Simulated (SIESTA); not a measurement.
## AlP under changes of volume

One of the cells (20.651 Å³/atom); the others are scaled copies at fixed shape and fractional positions:

```
P Al
1.0
     0.00000    2.74355    2.74355
     2.74355    0.00000    2.74355
     2.74355    2.74355    0.00000
P Al
1 1
Direct
  0.75000 0.75000 0.75000
  0.00000 0.00000 0.00000
```

* Program: SIESTA 5.4.2
* Functional: PBE
* Potentials or basis: PseudoDojo 0.4 standard (PBE files)
* Basis: DZP (energy shift 0.003 Ry)
* Grid cutoff: 500 Ry
* Energy shift: 0.003 Ry
* k mesh: 8 × 8 × 8
* Occupations: fermi-dirac, width 0.05 eV
* Spin: no spin polarisation

| volume (Å³/atom) | energy over the lowest point (meV/atom) | pressure (GPa) | gap on the mesh (eV) |
| --- | --- | --- | --- |
| 19.031 | ? | ? | ? |
| 19.436 | 37.86 | 7.9 | 1.48 |
| 19.841 | 20.75 | 5.7 | 1.52 |
| 20.651 | 2.30 | 1.8 | 1.60 |
| 21.056 | 0.00 | 0.1 | 1.63 |
| 21.461 | 1.76 | -1.4 | 1.66 |

Problem. What does the run at 19.031 Å³/atom give?

Solution. Energy over the lowest point 60.90 meV/atom; pressure 10.4 GPa; gap on the mesh 1.44 eV.

Worked out: A Birch-Murnaghan fit of order 3 (a polynomial in V^(-2/3)) to the other rows has its minimum at 21.08 Å³/atom with B0 = V·E''(V) = 83 GPa and B' = 4.0. It gives 60.95 meV/atom at 19.031 Å³/atom, against the run's 60.90, and -dE/dV = 10.4 GPa, against 10.4. 

Energies are extrapolated to zero smearing.

Caveats: the basis of atomic orbitals isn't converged, which shifts pressures, moduli and gaps.

A mesh can miss the band edges.

Timing: 6 timed runs behind this (PBE single point; inputs of 2 atoms) needed 2 to 2.8 min of wall time each (median 2.3 min), on one thread of Intel Xeon at 2.5 GHz (Skylake/Cascade Lake). Launch command of the longest: `siesta < AlP.fdf > AlP.out 2>&1`. The hosts were shared with other jobs.
